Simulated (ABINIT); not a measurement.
Wanted: the native input for an ABINIT 10.8.3 (patched build) run.

```
Task                : single point
Functional          : PBE
Potentials or basis : PseudoDojo NC SR PBE v0.4.1 standard
Cutoff              : 952 eV
k mesh              : 5 × 8 × 8
Occupations         : fermi-dirac, width 0.05 eV
Spin                : no spin polarisation
```

Crystal: TiSi.

```
Ti Si
1.0
     3.79895    0.00000    0.00000
     0.00000    1.80670    2.13948
     0.00000   -1.80670    2.13948
Ti Si
1 1
Direct
  0.00000 0.04484 0.04484
  0.50000 0.55666 0.55666
```

The cell comes from a database or a generator and needn't be the stable form of this composition.

One way to write it, as run:

run.abi

```
pp_dirpath "./"
pseudos "Ti.upf, Si.upf"

acell 7.1789731714 5.2917504359 5.2917504359
rprim
     1.0000000000     0.0000000000     0.0000000000
     0.0000000000     0.6451858533     0.7640256637
     0.0000000000    -0.6451858533     0.7640256637
ntypat 2
znucl 22 14
natom 2
typat 1 2
xred
     0.0000000000     0.0448360000     0.0448360000
     0.5000000000     0.5566640000     0.5566640000
chkprim 0
chksymtnons 0
tolsym 1.0e-6

ecut 35.0

kptopt 1
ngkpt 5 8 8
nshiftk 1
shiftk 0.0 0.0 0.0

ixc 11

nband 12
occopt 3
tsmear 0.05 eV

nstep 100
tolvrs 1.0e-10

iomode 3
prtwf 0
prteig 0
prtebands 0
prtden 1
prtvha 1
prtvclmb 1
prtpot 1
prtelf 1
```

Potentials or basis: PseudoDojo NC SR PBE v0.4.1 standard.

The run is started by

```bash
$ mpirun --bind-to none -np 4 abinit run.abi > log 2>&1
```

Results of the run:

```yaml
Largest_force: 0.045 eV/Å
Band_gap_on_the_k_mesh: none (metal or under the smearing width)
Valence_electrons_inside_the_program's_atomic_spheres: Ti 9.59; Si 1.74
```

Wall time 11 s on 4 MPI ranks on Arm Neoverse V2, on a shared host, peak memory 0.24 GiB a rank.
